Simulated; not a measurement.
**Cost of a DFT run on Ca2Mg5Si8H2O24**

```yaml
crystal:
  lattice:
    - [4.91795, -9.0225, 0.0]
    - [4.91795, 9.0225, 0.0]
    - [-1.3430761972, 0.0, 5.101360737]
  atoms:
    - { symbol: Ca, position: [0.722, 0.278, 0.5] }
    - { symbol: Ca, position: [0.278, 0.722, 0.5] }
    - { symbol: Mg, position: [0.9122, 0.0878, 0.5] }
    - { symbol: Mg, position: [0.0878, 0.9122, 0.5] }
    - { symbol: Mg, position: [0.8235, 0.1765, 0.0] }
    - { symbol: Mg, position: [0.1765, 0.8235, 0.0] }
    - { symbol: Mg, position: [0.0, 0.0, 0.0] }
    - { symbol: Si, position: [0.1967, 0.3645, 0.2972] }
    - { symbol: Si, position: [0.6355, 0.8033, 0.7028] }
    - { symbol: Si, position: [0.8033, 0.6355, 0.7028] }
    - { symbol: Si, position: [0.3645, 0.1967, 0.2972] }
    - { symbol: Si, position: [0.1173, 0.4595, 0.8047] }
    - { symbol: Si, position: [0.5405, 0.8827, 0.1953] }
    - { symbol: Si, position: [0.8827, 0.5405, 0.1953] }
    - { symbol: Si, position: [0.4595, 0.1173, 0.8047] }
    - { symbol: H, position: [0.196, 0.196, 0.764] }
    - { symbol: H, position: [0.804, 0.804, 0.236] }
    - { symbol: O, position: [0.0262, 0.1976, 0.218] }
    - { symbol: O, position: [0.8024, 0.9738, 0.782] }
    - { symbol: O, position: [0.9738, 0.8024, 0.782] }
    - { symbol: O, position: [0.1976, 0.0262, 0.218] }
    - { symbol: O, position: [0.9478, 0.2896, 0.7244] }
    - { symbol: O, position: [0.7104, 0.0522, 0.2756] }
    - { symbol: O, position: [0.0522, 0.7104, 0.2756] }
    - { symbol: O, position: [0.2896, 0.9478, 0.7244] }
    - { symbol: O, position: [0.1085, 0.1085, 0.7155] }
    - { symbol: O, position: [0.8915, 0.8915, 0.2845] }
    - { symbol: O, position: [0.8832, 0.387, 0.2069] }
    - { symbol: O, position: [0.613, 0.1168, 0.7931] }
    - { symbol: O, position: [0.1168, 0.613, 0.7931] }
    - { symbol: O, position: [0.387, 0.8832, 0.2069] }
    - { symbol: O, position: [0.2122, 0.481, 0.1005] }
    - { symbol: O, position: [0.519, 0.7878, 0.8995] }
    - { symbol: O, position: [0.7878, 0.519, 0.8995] }
    - { symbol: O, position: [0.481, 0.2122, 0.1005] }
    - { symbol: O, position: [0.2252, 0.4628, 0.5891] }
    - { symbol: O, position: [0.5372, 0.7748, 0.4109] }
    - { symbol: O, position: [0.7748, 0.5372, 0.4109] }
    - { symbol: O, position: [0.4628, 0.2252, 0.5891] }
    - { symbol: O, position: [0.3377, 0.3377, 0.2928] }
    - { symbol: O, position: [0.6623, 0.6623, 0.7072] }
kpoints:
  mp_grid: { grid: [3, 3, 5] }
scf:
  occupations: { method: fermi_dirac, width: 0.02 }
hamiltonian:
  xc: pbe
  pseudopotentials: { kind: paw }
output:
  forces: true
  stress: true
  populations: true
  efg:
    quadrupole_moments_barn: { Ca: -0.0408, Mg: 0.1994, H: 0.00285783, O: -0.02558 }
    contact_densities: true
  write_density: true
  write_potential: true
  elf: true
  volumetric_format: npy
relax:
  f_tol: 0.02
  max_steps: 60
```

```sh
dft run input.yaml --threads 4 --pin off --max-ram 8192MiB --backend cpu --events-out ev --progress --plain --runs-dir out
```

It runs on 4 threads of Intel Xeon 6975P-C (Granite Rapids) (x86_64; 16 cores open to the job, memory cap 8.0 GiB, no GPU), a shared host with a load of 0.5 a core.

Question: How much time and memory should be set aside?

Answer: About 2.1 min of wall time (7.4 min of CPU time) and 2.4 GiB. The run holds 248 valence electrons in 165 bands, about 8861 plane waves a k-point and 16 irreducible k-points, and took 39 SCF iterations, over 7 ionic steps. Times on a shared host vary by tens of per cent.
